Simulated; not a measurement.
# Stress against strain in Bi2Te3

```xyz
5
Lattice="2.1930 1.2661 10.1657 -2.1930 1.2661 10.1657 0.0000 -2.5323 10.1657" Properties=species:S:1:pos:R:3 pbc="T T T"
Bi    0.0000    0.0000   12.1988
Bi    0.0000    0.0000   18.2982
Te    0.0000    0.0000    0.0000
Te    0.0000    0.0000    6.3891
Te    0.0000    0.0000   24.1079
```

Atoms are numbered in the order listed.

The cell is COD entry 9011962, as deposited and not checked against the literature; nothing was relaxed.

No spin–orbit coupling, which matters for the heavy atoms here.

These are results of an electronic-structure code, DFT, PBE, all-electron LAPW, scalar-relativistic, not measurements.

Numerical set-up: a Γ-centred 7×7×7 k mesh, Fermi–Dirac smearing of 0.08 eV, basis error target 1 meV/atom, no spin polarisation.

The strain is applied along the Cartesian axes of the cell as listed (the other components stay zero). Fractional coordinates are held (clamped ions).

σ is the change of stress from the unstrained cell, whose pressure is 1.92 GPa (positive in compression); in σ tension is positive, so slopes are stress–strain coefficients at that pressure.

Only quantities that a quadratic follows smoothly over the whole series are listed; rougher ones are left out.

```
εxx = εyy  σzz (GPa)  σxx (GPa)
  -0.0300      -3.24      -4.00
  -0.0100      -0.97      -1.22
   0.0000       0.00       0.00
   0.0100       0.87       1.12
   0.0200       1.65       2.14
   0.0300       2.34       3.07
```

(1) Fit the series and read off the stiffness at zero strain.

(2) One run, at εxx = εyy = -0.0200, is withheld. Predict its row.

## Answers

(1) Least-squares fits y = p0 + p1 x + p2 x² to the rows give σzz (GPa): p1 = 92.8, p2 = -500; σxx (GPa): p1 = 118, p2 = -520. So C13 + C23 = 93 GPa and C11 + C12 = 118 GPa, for these axes.

(2) The fits give -2.06, -2.56; the run gave -2.04, -2.55.

Cost: 7 timed runs behind this (inputs of 5 atoms) took 73 s to 1.7 min of wall time each (median 90 s), on 2 threads of AMD EPYC 7B13 (Zen 3) or Arm Neoverse V2. Launch command: `dft run input.yaml --threads 2 --pin off --max-ram 6144MiB --backend cpu --events-out ev --progress --plain --runs-dir out`. The hosts were shared with other jobs. The program was a development build.
